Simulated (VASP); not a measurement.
MgO2, 12 atoms in the cell. The structure is cubic, space group Pa-3 (No. 205). Conventional cell: a = 4.829 Å, b = 4.829 Å, c = 4.829 Å, α = 90.00°, β = 90.00°, γ = 90.00°. Mg (site symmetry -3) is surrounded by 6 O at 2.07 Å. O (site symmetry 3) is surrounded by 1 O at 1.50 Å. The cell is a database's computed one.

* Program: VASP 6.6.1
* Task: relaxation of cell and atoms
* Functional: revPBE
* Dispersion: D3(BJ)
* Potentials or basis: VASP PAW PBE potentials, release 64 (Mg, O)
* Cutoff: 600 eV
* k mesh: 6 × 6 × 6
* Occupations: fermi-dirac, width 0.05 eV
* Spin: no spin polarisation
* Further INCAR settings: ALGO = Normal; EDIFF = 1e-06; IBRION = 2; EDIFFG = -0.02; NSW = 40; ISIF = 3

Potentials or basis: VASP PAW PBE potentials, release 64 (Mg, O).

The run is started by

```console
$ cat potpaw_PBE.64/Mg/POTCAR potpaw_PBE.64/O/POTCAR > POTCAR
$ mpirun -np 1 vasp_std > vasp.out
```

Hardware: 1 thread of Intel(R) Xeon(R) Platinum 8375C CPU @ 2.90GHz (Ice Lake), on a shared host.

How long does it take, and how much memory?

Wall time 4.4 min on 1 thread of Intel(R) Xeon(R) Platinum 8375C CPU @ 2.90GHz (Ice Lake), on a shared host, peak memory 0.31 GiB. Counts: scf iterations 40, k points 24, ion steps 5.
